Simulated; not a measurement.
What strain does to KLuS2 (R-3m)

A 4-atom cell of KLuS2 from a published structure, relaxed with r2SCAN in a plane-wave code. Space group R-3m (No. 166), trigonal; a = 3.951 Å, c = 21.899 Å in the conventional setting, 24.68 Å³ an atom. K is surrounded by 6 S at 3.17 Å; Lu is surrounded by 6 S at 2.71 Å; S is surrounded by 3 Lu at 2.71 Å and 3 K at 3.17 Å.

The axes x, y and z are those of this cell:
```
CELL_PARAMETERS angstrom
1.97571 1.14068 7.29952
-1.97571 1.14068 7.29952
0.00000 -2.28136 7.29952
ATOMIC_POSITIONS crystal
K 0.00000 0.00000 0.00000
Lu 0.50000 0.50000 0.50000
S 0.23310 0.23310 0.23310
S 0.76690 0.76690 0.76690
```

Unstrained: With PBE the valence top lies at Γ and the conduction bottom at F, 2.311 eV higher; the smallest vertical gap, at F, is 3.153 eV. The r2SCAN gap is indirect, 2.702 eV (Γ to F), below the direct gap of 3.576 eV at F. HSE06 gives an indirect gap of 3.314 eV, from Γ to F; the least direct gap is 4.255 eV at F. Meshes: PBE 8×8×8, r2SCAN 8×8×8, HSE06 6×6×6. Strains are changes of length per length. After each strain the atoms were relaxed again with r2SCAN in this cell and within any symmetry left, so distortions that break it or need a larger cell weren't tested; points keep the names that they have in the unstrained zone. No spin polarisation; the structure comes from an open crystallographic database, the properties from the calculation.

Changes of the least gap in eV (an overlap counts as a negative gap):
```
                  strain  volume change (%)  space group     PBE  r2SCAN  HSE06  energy rise, r2SCAN (meV/atom)
uniaxial +2.95 % along z               +3.0         R-3m  +0.007  +0.008      –                             5.4
```

Uniaxial +2.95 % along z, other directions held. r2SCAN: the gap goes from 2.702 to 2.710 eV (+0.008 eV); with r2SCAN the top three valence levels at Γ, grouped 2+1 from the top over 322 meV, become 2+1 over 438 meV. Stress change with r2SCAN, compression positive: xx -0.66, yy -0.66, zz -2.39 GPa.

The runs are scalar-relativistic, without spin-orbit coupling.

The splittings at Γ are without spin-orbit coupling, which regroups them where it is of like size.

Wall time of the runs with 4 atoms in the input: PBE single point (2 runs), 4.9 to 6.5 s each; r2SCAN single point (2 runs), 9 to 14 s each; HSE06 single point, 4.2 min. They ran on 4 threads of Arm Neoverse N1 or Arm Neoverse V1. Launch command of the longest: `dft run input.yaml --threads 4 --pin off --max-ram 4608MiB --backend cpu --events-out ev --progress --plain --runs-dir out`. Each time covers all that its run computed. The hosts were shared with other jobs. The program was a development build.
